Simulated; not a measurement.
What does this script print? It uses the DFT code, driven from Python.

Input file `input.yaml`:
```yaml
crystal:
  lattice:
    - [2.891907, 1.669643, 4.821769]
    - [-2.891907, 1.669643, 4.821769]
    - [0.0, -3.339286, 4.821769]
  atoms:
    - { symbol: Li, position: [0.0, 0.5, 0.0] }
    - { symbol: Li, position: [0.5, 0.0, 0.0] }
    - { symbol: Li, position: [0.5, 0.5, 0.5] }
    - { symbol: Li, position: [0.0, 0.0, 0.5] }
    - { symbol: Fe, position: [0.0, 0.0, 0.0], spin: 4.5 }
    - { symbol: Co, position: [0.5, 0.5, 0.0], spin: 3.2 }
    - { symbol: Co, position: [0.5, 0.0, 0.5], spin: 3.2 }
    - { symbol: Co, position: [0.0, 0.5, 0.5], spin: 3.2 }
    - { symbol: O, position: [0.2558, 0.760895, 0.760895] }
    - { symbol: O, position: [0.742538, 0.742538, 0.742538] }
    - { symbol: O, position: [0.760895, 0.2558, 0.760895] }
    - { symbol: O, position: [0.760895, 0.760895, 0.2558] }
    - { symbol: O, position: [0.239105, 0.239105, 0.7442] }
    - { symbol: O, position: [0.239105, 0.7442, 0.239105] }
    - { symbol: O, position: [0.257462, 0.257462, 0.257462] }
    - { symbol: O, position: [0.7442, 0.239105, 0.239105] }
magnetization:
  spin_polarized: true
kpoints:
  mp_grid: { kspacing: 0.3 }
hamiltonian:
  xc: lda
scf:
  occupations: { method: cold, width: 0.05 }
output:
  forces: true
phonons:
  method: fd
  supercell: [2, 2, 2]
```

`convert_li4feco3o8.py`:
```python
import dft


def main() -> None:
    calc = dft.Calculation.from_yaml("input.yaml")
    print(calc.to_python())


if __name__ == "__main__":
    main()
```

Running `python convert_li4feco3o8.py` prints:
```text
(
    az.Lattice.of(((2.891907, 1.669643, 4.821769), (-2.891907, 1.669643, 4.821769), (0.0, -3.339286, 4.821769)))
    .atom("Li", (0.0, 0.5, 0.0))
    .atom("Li", (0.5, 0.0, 0.0))
    .atom("Li", (0.5, 0.5, 0.5))
    .atom("Li", (0.0, 0.0, 0.5))
    .atom("Fe", (0.0, 0.0, 0.0), moment=4.5)
    .atom("Co", (0.5, 0.5, 0.0), moment=3.2)
    .atom("Co", (0.5, 0.0, 0.5), moment=3.2)
    .atom("Co", (0.0, 0.5, 0.5), moment=3.2)
    .atom("O", (0.2558, 0.760895, 0.760895))
    .atom("O", (0.742538, 0.742538, 0.742538))
    .atom("O", (0.760895, 0.2558, 0.760895))
    .atom("O", (0.760895, 0.760895, 0.2558))
    .atom("O", (0.239105, 0.239105, 0.7442))
    .atom("O", (0.239105, 0.7442, 0.239105))
    .atom("O", (0.257462, 0.257462, 0.257462))
    .atom("O", (0.7442, 0.239105, 0.239105))
    .calculation()
    .kpoints(spacing=0.3)
    .functional("lda")
    .spin("collinear")
    .occupations(method="cold", width=0.05)
    .phonons(method="fd", supercell=(2, 2, 2))
    .forces()
)
```

The input is only written out: it wasn't run, and its settings aren't tested. The structure comes from a database and needn't be a stable phase.

Time and hardware: the run behind this (16 atoms in its input) needed 0.4 s on one thread of Intel Xeon Platinum 8488C (Sapphire Rapids). The host was shared with other jobs. The program was a development build.
